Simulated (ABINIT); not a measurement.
# In2Au (Fm-3m) in ABINIT: a series of runs

The runs below take In2Au through single point, with LDA, PBEsol, PBE.

Program: ABINIT 10.8.3 (patched build). These are calculated values, not measurements. Logs are shortened: lines on timing, memory, paths and dates and some standing lists are left out, and cuts for length are marked. The log counts tension as positive stress, the text compression.

## 1. The crystal as given

Symmetry: Fm-3m, No. 225, cubic system. The conventional cell has a = 6.502 Å, b = 6.502 Å, c = 6.502 Å, α = 90.00°, β = 90.00°, γ = 90.00°. Au (site symmetry m-3m) is surrounded by 8 In at 2.82 Å. In (site symmetry -43m) is surrounded by 4 Au at 2.82 Å.

## 2. Single point, LDA

The input, run.abi:

```
# Pseudopotentials
pp_dirpath "./"
pseudos "Au.LDA_PW-JTH.xml, In.LDA_PW-JTH.xml"

# Structure
acell 3*1.0
rprim
     0.0000000000     6.1434996312     6.1434996312
     6.1434996312     0.0000000000     6.1434996312
     6.1434996312     6.1434996312     0.0000000000
ntypat 2
znucl 79 49
natom 3
typat 1 2 2
xcart
     0.0000000000     0.0000000000     0.0000000000
     4.8765000000     4.8765000000     4.8765000000
     1.6255000000     1.6255000000     1.6255000000 Angstrom

# Plane-wave basis
ecut 25.0
pawecutdg 47.0

# k points
kptopt 1
ngkpt 6 6 6
nshiftk 1
shiftk 0.0 0.0 0.0

# Exchange and correlation
ixc 7

# Bands and occupations
nband 23
occopt 3
tsmear 0.00183747

# SCF cycle
nstep 100
tolvrs 1.0e-9

# Output
iomode 3
prtwf 0
prtden 0
prteig 0
prtebands 0
enunit 2
```

Potentials or basis: JTH PAW LDA v2.0.

The run is started by

```bash
$ abinit run.abi > log 2>&1
```

run.abo:

```text
.Version 10.8.3 of ABINIT
 Symmetries : space group Fm -3 m (#225); Bravais cF (face-center cubic)
================================================================================
 Values of the parameters that define the memory need of the present run
     intxc =       0    ionmov =       0      iscf =      17    lmnmax =      18
     lnmax =       6     mgfft =      40  mpssoang =       3    mqgrid =    3001
     natom =       3  nloc_mem =       2    nspden =       1   nspinor =       1
    nsppol =       1      nsym =      48    n1xccc =       1    ntypat =       2
    occopt =       3   xclevel =       1
       mpw =        2785          nfft =       64000          nkpt =          16
 PAW method is used; the additional fine FFT grid is defined by:
   mgfftf=        54    nfftf =    157464
================================================================================
================================================================================

--------------------------------------------------------------------------------
------------- Echo of variables that govern the present computation ------------
--------------------------------------------------------------------------------
 -outvars: echo values of preprocessed input variables --------
            acell      1.0000000000E+00  1.0000000000E+00  1.0000000000E+00 Bohr
              amu      1.96966540E+02  1.14820000E+02
             ecut      2.50000000E+01 Hartree
           enunit           2
              ixc           7
         kptrlatt        6    0    0      0    6    0      0    0    6
          kptrlen      5.21293230E+01
            natom           3
            nband          23
            ngfft          40      40      40
          ngfftdg          54      54      54
             nkpt          16
            nstep         100
             nsym          48
           ntypat           2
           occopt           3
        pawecutdg      4.70000000E+01 Hartree
           prtden           0
        prtebands           0
           prteig           0
            prtwf           0
            rprim      0.0000000000E+00  6.1434996312E+00  6.1434996312E+00
                       6.1434996312E+00  0.0000000000E+00  6.1434996312E+00
                       6.1434996312E+00  6.1434996312E+00  0.0000000000E+00
          spgroup         225
           tolvrs      1.00000000E-09
           tsmear      1.83747000E-03 Hartree
            typat      1  2  2
           useylm           1
           xangst      0.0000000000E+00  0.0000000000E+00  0.0000000000E+00
                       4.8764999967E+00  4.8764999967E+00  4.8764999967E+00
                       1.6254999989E+00  1.6254999989E+00  1.6254999989E+00
            xcart      0.0000000000E+00  0.0000000000E+00  0.0000000000E+00
                       9.2152494468E+00  9.2152494468E+00  9.2152494468E+00
                       3.0717498156E+00  3.0717498156E+00  3.0717498156E+00
             xred      0.0000000000E+00  0.0000000000E+00  0.0000000000E+00
                       7.5000000000E-01  7.5000000000E-01  7.5000000000E-01
                       2.5000000000E-01  2.5000000000E-01  2.5000000000E-01
            znucl       79.00000   49.00000

================================================================================

 chkinp: Checking input parameters for consistency.

================================================================================
== DATASET  1 ==================================================================

--- !DatasetInfo
iteration_state: {dtset: 1, }
dimensions: {natom: 3, nkpt: 16, mband: 23, nsppol: 1, nspinor: 1, nspden: 1, mpw: 2785, }
cutoff_energies: {ecut:  25.0, pawecutdg:  47.0, }
electrons: {nelect:   3.70000000E+01, charge:   0.00000000E+00, occopt:   3.00000000E+00, tsmear:   1.83747000E-03, }
meta: {optdriver: 0, ionmov: 0, optcell: 0, iscf: 17, paral_kgb: 0, }
...

 Exchange-correlation functional for the present dataset will be:
  LDA: Perdew-Wang 92 LSD fit to Ceperley-Alder data - ixc=7
  J.P.Perdew and Y.Wang, PRB 45, 13244 (1992)

 Real(R)+Recip(G) space primitive vectors, cartesian coordinates (Bohr,Bohr^-1):
 R(1)=  0.0000000  6.1434996  6.1434996  G(1)= -0.0813868  0.0813868  0.0813868
 R(2)=  6.1434996  0.0000000  6.1434996  G(2)=  0.0813868 -0.0813868  0.0813868
 R(3)=  6.1434996  6.1434996  0.0000000  G(3)=  0.0813868  0.0813868 -0.0813868
 Unit cell volume ucvol=  4.6374315E+02 bohr^3
 Angles (23,13,12)=  6.00000000E+01  6.00000000E+01  6.00000000E+01 degrees

 Coarse grid specifications (used for wave-functions):
[... 84 lines left out ...]
- [  0.00000000E+00,   3.61183827E-05,   0.00000000E+00, ]
- [  0.00000000E+00,   0.00000000E+00,   3.61183827E-05, ]
pressure_GPa:  -1.0626E+00
xred      :
- [  0.0000E+00,   0.0000E+00,   0.0000E+00, Au]
- [  7.5000E-01,   7.5000E-01,   7.5000E-01, In]
- [  2.5000E-01,   2.5000E-01,   2.5000E-01, In]
cartesian_forces: # hartree/bohr
- [ -0.00000000E+00,  -0.00000000E+00,  -0.00000000E+00, ]
- [ -0.00000000E+00,  -0.00000000E+00,  -0.00000000E+00, ]
- [ -0.00000000E+00,  -0.00000000E+00,  -0.00000000E+00, ]
force_length_stats: {min:   0.00000000E+00, max:   0.00000000E+00, mean:   0.00000000E+00, }
...

 Integrated electronic density in atomic spheres:
 ------------------------------------------------
 Atom  Sphere_radius  Integrated_density
    1        2.50870          9.60726945
    2        2.50645         11.21419611
    3        2.50645         11.21419611

================================================================================

 ----iterations are completed or convergence reached----

 Mean square residual over all n,k,spin=   20.187E-08; max=  61.202E-06
 reduced coordinates (array xred) for    3 atoms
       0.000000000000      0.000000000000      0.000000000000
       0.750000000000      0.750000000000      0.750000000000
       0.250000000000      0.250000000000      0.250000000000
 rms dE/dt=  0.0000E+00; max dE/dt=  0.0000E+00; dE/dt below (all hartree)
    1       0.000000000000      0.000000000000      0.000000000000
    2       0.000000000000      0.000000000000      0.000000000000
    3       0.000000000000      0.000000000000      0.000000000000

 cartesian coordinates (angstrom) at end:
    1      0.00000000000000     0.00000000000000     0.00000000000000
    2      4.87649999672476     4.87649999672476     4.87649999672476
    3      1.62549999890825     1.62549999890825     1.62549999890825

 cartesian forces (hartree/bohr) at end:
    1     -0.00000000000000    -0.00000000000000    -0.00000000000000
    2     -0.00000000000000    -0.00000000000000    -0.00000000000000
    3     -0.00000000000000    -0.00000000000000    -0.00000000000000
 frms,max,avg= 0.0000000E+00 0.0000000E+00   0.000E+00  0.000E+00  0.000E+00 h/b

 cartesian forces (eV/Angstrom) at end:
    1     -0.00000000000000    -0.00000000000000    -0.00000000000000
    2     -0.00000000000000    -0.00000000000000    -0.00000000000000
    3     -0.00000000000000    -0.00000000000000    -0.00000000000000
 frms,max,avg= 0.0000000E+00 0.0000000E+00   0.000E+00  0.000E+00  0.000E+00 e/A
 length scales=  1.000000000000  1.000000000000  1.000000000000 bohr
              =  0.529177210544  0.529177210544  0.529177210544 angstroms
 Fermi (or HOMO) energy (hartree) =   0.22802   Average Vxc (hartree)=  -0.39596
 Eigenvalues (hartree) for nkpt=  16  k points:
 kpt#   1, nband= 23, wtk=  0.00463, kpt=  0.0000  0.0000  0.0000 (reduced coord)
  -0.31446   -0.31446   -0.30880   -0.30880   -0.30880   -0.29838   -0.29838   -0.29838
  -0.29085   -0.29085   -0.14036    0.02268    0.02268    0.02268    0.05516    0.05516
   0.23510    0.34296    0.34296    0.34296    0.36830    0.36830    0.36831
      occupation numbers for kpt#   1
   2.00000    2.00000    2.00000    2.00000    2.00000    2.00000    2.00000    2.00000
   2.00000    2.00000    2.00000    2.00000    2.00000    2.00000    2.00000    2.00000
   0.04143    0.00000    0.00000    0.00000    0.00000    0.00000    0.00000
 prteigrs : prtvol=0 or 1, do not print more k-points.

 Fermi (or HOMO) energy (eV) =   6.20469   Average Vxc (eV)= -10.77470
 Eigenvalues (   eV  ) for nkpt=  16  k points:
 kpt#   1, nband= 23, wtk=  0.00463, kpt=  0.0000  0.0000  0.0000 (reduced coord)
  -8.55688   -8.55688   -8.40284   -8.40284   -8.40284   -8.11942   -8.11942   -8.11942
  -7.91451   -7.91451   -3.81947    0.61704    0.61704    0.61704    1.50091    1.50091
   6.39749    9.33252    9.33252    9.33255   10.02184   10.02184   10.02229
 prteigrs : prtvol=0 or 1, do not print more k-points.

--- !EnergyTerms
iteration_state     : {dtset: 1, }
comment             : Components of total free energy in Hartree
kinetic             :  3.68101176643252E+01
hartree             :  4.44849859520820E+01
xc                  : -1.80182921179270E+01
Ewald energy        : -1.19292299093868E+02
psp_core            :  6.67843376484794E+00
local_psp           : -1.26421857421419E+02
PAW spherical_terms :  2.50468068926642E+01
internal            : -1.50712104359294E+02
'-kT*entropy'       : -5.43369785802299E-04
total_energy        : -1.50712647729080E+02
total_energy_eV     : -4.10110006951046E+03
...

--- !EnergyTermsDC
iteration_state     : {dtset: 1, }
comment             : '"Double-counting" decomposition of free energy'
band_energy         : -5.13246325557714E+00
Ewald energy        : -1.19292299093868E+02
psp_core            :  6.67843376484794E+00
xc_dc               : -4.93426146697904E+01
PAW spherical_terms :  1.63768518128554E+01
internal            : -1.50712091441532E+02
'-kT*entropy'       : -5.43369785802299E-04
total_energy_dc     : -1.50712634811318E+02
total_energy_dc_eV  : -4.10109971800025E+03
...

--- !EnergyTermsWithPAWCore
iteration_state     : {dtset: 1, }
comment             : 'Components of total free energy, including PAW core contributions'
Total energy        : -3.07546761366587E+04
Total energy DC     : -3.07546761237409E+04
Total energy (eV)   : -8.36877371224673E+05
Total energy DC (eV): -8.36877370873163E+05
...

 Cartesian components of stress tensor (hartree/bohr^3)
  sigma(1 1)=  3.61183827E-05  sigma(3 2)=  0.00000000E+00
  sigma(2 2)=  3.61183827E-05  sigma(3 1)=  0.00000000E+00
  sigma(3 3)=  3.61183827E-05  sigma(2 1)=  0.00000000E+00

-Cartesian components of stress tensor (GPa)         [Pressure= -1.0626E+00 GPa]
- sigma(1 1)=  1.06263951E+00  sigma(3 2)=  0.00000000E+00
- sigma(2 2)=  1.06263951E+00  sigma(3 1)=  0.00000000E+00
- sigma(3 3)=  1.06263951E+00  sigma(2 1)=  0.00000000E+00

== END DATASET(S) ==============================================================
================================================================================

 -outvars: echo values of variables after computation  --------
            acell      1.0000000000E+00  1.0000000000E+00  1.0000000000E+00 Bohr
           etotal     -1.5071263481E+02
            fcart     -0.0000000000E+00 -0.0000000000E+00 -0.0000000000E+00
                      -0.0000000000E+00 -0.0000000000E+00 -0.0000000000E+00
                      -0.0000000000E+00 -0.0000000000E+00 -0.0000000000E+00
            rprim      0.0000000000E+00  6.1434996312E+00  6.1434996312E+00
                       6.1434996312E+00  0.0000000000E+00  6.1434996312E+00
                       6.1434996312E+00  6.1434996312E+00  0.0000000000E+00
           strten      3.6118382667E-05  3.6118382667E-05  3.6118382667E-05
                       0.0000000000E+00  0.0000000000E+00  0.0000000000E+00
           xangst      0.0000000000E+00  0.0000000000E+00  0.0000000000E+00
                       4.8764999967E+00  4.8764999967E+00  4.8764999967E+00
                       1.6254999989E+00  1.6254999989E+00  1.6254999989E+00
             xred      0.0000000000E+00  0.0000000000E+00  0.0000000000E+00
                       7.5000000000E-01  7.5000000000E-01  7.5000000000E-01
                       2.5000000000E-01  2.5000000000E-01  2.5000000000E-01
 Calculation completed.
```

It took 70 s on 1 thread of Arm Neoverse V1, shared host; peak memory 0.13 GiB.

Results:

```
Free energy                                           : -4101.0997 eV
Pressure                                              : -1.1 GPa
Band gap on the k mesh                                : none (metal or under the smearing width)
Valence electrons inside the program's atomic spheres : Au 9.61; In 11.21
```

[end of part 1 of 2]
